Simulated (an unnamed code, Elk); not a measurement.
**Al: Fourier components of the all-electron density**

```yaml
crystal:
  lattice:
    - [0.00000, 2.02398, 2.02398]
    - [2.02398, 0.00000, 2.02398]
    - [2.02398, 2.02398, 0.00000]
  atoms:
    - { symbol: Al, position: [0.00000, 0.00000, 0.00000] }
```

The cell is COD entry 4313206, as deposited and not checked against the literature; nothing was relaxed.

All numbers below come from DFT, PBE, all-electron APW+lo, Dirac cores, scalar-relativistic bands (Elk 11.2.3 with local patches).

The runs use a Γ-centred 12×12×12 k mesh, Fermi–Dirac smearing of 0.0272 eV, R·Kmax = 8 on the mean sphere radius, lmax = 10, no spin polarisation; local orbitals for empty d or f shells were added to the species files; the unnamed code's LAPW agrees with Elk's plain run of this crystal in finding no gap (where the two part, Elk's levels and gaps are left out).

|F| is in electrons for the cell listed above (1 atom), for atoms at rest (no thermal factor, no anomalous dispersion); h k l refer to that cell's reciprocal vectors, one member of each set of equal d and |F|.

| h k l | count | d (Å) | sin θ/λ (1/Å) | F modulus (e) |
| --- | --- | --- | --- | --- |
| 1 0 0 | 8 | 2.3371 | 0.214 | ? |
| 0 1 1 | 6 | 2.0240 | 0.247 | 8.40 |
| 1 -1 0 | 12 | 1.4312 | 0.349 | ? |
| 1 -1 1 | 24 | 1.2205 | 0.410 | 6.66 |
| 0 0 2 | 8 | 1.1685 | 0.428 | 6.47 |
| 2 2 0 | 6 | 1.0120 | 0.494 | 5.75 |
| 2 -1 0 | 24 | 0.9287 | 0.538 | 5.29 |
| 1 2 -1 | 24 | 0.9052 | 0.552 | 5.16 |
| 3 1 0 | 24 | 0.8263 | 0.605 | 4.66 |
| 1 -2 -2 | 24 | 0.7790 | 0.642 | 4.34 |
| 3 3 3 | 8 | 0.7790 | 0.642 | 4.34 |
| 2 0 -2 | 12 | 0.7156 | 0.699 | 3.89 |
| 1 -2 2 | 48 | 0.6842 | 0.731 | 3.66 |
| 1 1 4 | 30 | 0.6747 | 0.741 | 3.59 |
| 3 2 -1 | 24 | 0.6400 | 0.781 | 3.34 |
| 4 3 4 | 24 | 0.6173 | 0.810 | 3.17 |
| 2 -2 -2 | 24 | 0.6103 | 0.819 | ? |
| 0 0 4 | 8 | 0.5843 | 0.856 | 2.93 |
| 0 3 4 | 48 | 0.5668 | 0.882 | 2.80 |

Task: Fill in the row 1 -1 0.

Result: |F| = 7.32 e.

Task: Fill in the row 2 -2 -2.

Result: |F| = 3.12 e.

Task: Fill in the row 1 0 0.

Result: |F| = 8.88 e.

Task: What is F(000)?

Result: The number of electrons in the cell, 13.

Wall time: unnamed code, 3.3 s on one thread of Intel Xeon Platinum 8488C (Sapphire Rapids). The hosts were shared with other jobs. The unnamed code was a development build.
